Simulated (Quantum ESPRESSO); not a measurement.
# ScS (Fm-3m) in Quantum ESPRESSO: a run that goes wrong, beside a sound one

Two runs on ScS: the first has a flaw, the second is sound.

All numbers are computed with Quantum ESPRESSO 7.5; they aren't measurements. Logs are shortened: lines on timing, memory, paths and dates and some standing lists are left out, and cuts for length are marked.

### Step 1. The structure

It takes space group Fm-3m (No. 225, cubic). The conventional cell has a = 5.166 Å, b = 5.166 Å, c = 5.166 Å, α = 90.00°, β = 90.00°, γ = 90.00°. Sc (site symmetry m-3m) has 6 S at 2.58 Å as nearest neighbours. S (site symmetry m-3m) is surrounded by 6 Sc at 2.58 Å.

### Step 2. A run with an altered input

Input file pw.in:

```
&CONTROL
  calculation = 'scf'
  prefix = 'pwscf'
  outdir = './tmp'
  pseudo_dir = './pseudo'
  tprnfor = .true.
  tstress = .true.
  disk_io = 'nowf'
/
&SYSTEM
  ibrav = 0
  nat = 2
  ntyp = 2
  ecutwfc = 78
  nbnd = 18
  occupations = 'smearing'
  smearing = 'fd'
  degauss = 0.00367493
  nspin = 2
  starting_magnetization(1) = 0.0455
  starting_magnetization(2) = 0
  tot_magnetization = 60
/
&ELECTRONS
  conv_thr = 4d-10
  electron_maxstep = 80
  mixing_beta = 0.3
/
ATOMIC_SPECIES
Sc    44.9559 Sc.upf
S     32.0600 S.upf
CELL_PARAMETERS angstrom
   0.0000000000    2.5830000000    2.5830000000
   2.5830000000    0.0000000000    2.5830000000
   2.5830000000    2.5830000000    0.0000000000
ATOMIC_POSITIONS crystal
Sc     0.5000000000    0.5000000000    0.5000000000
S      0.0000000000    0.0000000000    0.0000000000
K_POINTS automatic
9 9 9 0 0 0
```

Potentials or basis: PseudoDojo 0.4.1 SR PBE standard.

Started as:

```sh
OMP_NUM_THREADS=1 pw.x -in pw.in > pw.out
```

pw.out:

```text
This program is part of the open-source Quantum ESPRESSO suite
     for quantum simulation of materials; please cite
         "P. Giannozzi et al., J. Phys.:Condens. Matter 21 395502 (2009);
         "P. Giannozzi et al., J. Phys.:Condens. Matter 29 465901 (2017);
         "P. Giannozzi et al., J. Chem. Phys. 152 154105 (2020);
     in publications or presentations arising from this work. More details at

     Message from routine  set_nelup_neldw :
     BEWARE: non-integer number of up and down electrons!

 %%%%%%%%%%%%%%%%%%%%%%%%%%%%%%%%%%%%%%%%%%%%%%%%%%%%%%%%%%%%%%%%%%%%%%%%%%%%%%
     Error in routine setup (1):
     too few spin up bands
 %%%%%%%%%%%%%%%%%%%%%%%%%%%%%%%%%%%%%%%%%%%%%%%%%%%%%%%%%%%%%%%%%%%%%%%%%%%%%%

     stopping ...
```

Wall time 0.05 s (1 thread of Arm Neoverse V2, shared host); peak memory 0.05 GiB.

The program refused the input. The input was made wrong on purpose: total moment that the electrons cannot carry (spin = collinear; order = fm; soc = no; fixed_moment = 60).

### Step 3. Single point, PBE

pw.in, as its differences from that of step 2:

```diff
@@ -13,4 +13,4 @@
   ntyp = 2
-  ecutwfc = 78
-  nbnd = 18
+  ecutwfc = 70
+  nbnd = 15
   occupations = 'smearing'
@@ -18,6 +18,2 @@
   degauss = 0.00367493
-  nspin = 2
-  starting_magnetization(1) = 0.0455
-  starting_magnetization(2) = 0
-  tot_magnetization = 60
 /
@@ -25,8 +21,8 @@
   conv_thr = 4d-10
-  electron_maxstep = 80
-  mixing_beta = 0.3
+  electron_maxstep = 120
+  mixing_beta = 0.5
 /
 ATOMIC_SPECIES
-Sc    44.9559 Sc.upf
-S     32.0600 S.upf
+Sc    44.9559 Sc_ONCV_PBE-1.2.upf
+S     32.0600 S_ONCV_PBE-1.2.upf
 CELL_PARAMETERS angstrom
@@ -39,2 +35,2 @@
 K_POINTS automatic
-9 9 9 0 0 0
+6 6 6 0 0 0
```

Potentials or basis: SG15 PBE 1.2.

Started as:

```sh
OMP_NUM_THREADS=1 mpirun -n 2 pw.x -nk 2 -in pw.in > pw.out
```

Run time: 6.6 s. Hardware: 2 MPI ranks of Arm Neoverse V1, shared host; peak memory 0.12 GiB.

Results (log left out):

* Free energy: -1532.2033 eV
* Pressure: 3.4 GPa
* Band gap on the k mesh: none (metal or under the smearing width)

Levels at points of the mesh, in eV from the Fermi level:
| k point | band 4 | band 5 | band 6 | band 7 | band 8 | band 9 | band 10 | band 11 | band 12 | band 13 |
| --- | --- | --- | --- | --- | --- | --- | --- | --- | --- | --- |
| (0.00, 0.00, 0.00) | -29.01 | -15.66 | -3.04 | -3.04 | -3.04 | -0.36 | -0.36 | -0.36 | 0.15 | 0.15 |
| (0.00, 0.00, -0.50) | -29.03 | -14.23 | -7.60 | -5.08 | -5.08 | 1.71 | 1.71 | 1.97 | 2.33 | 4.56 |
| (0.00, -0.50, -0.50) | -29.07 | -14.51 | -6.47 | -4.29 | -4.29 | -2.26 | 1.01 | 2.25 | 2.25 | 2.69 |

Caveat: the k mesh is coarse.
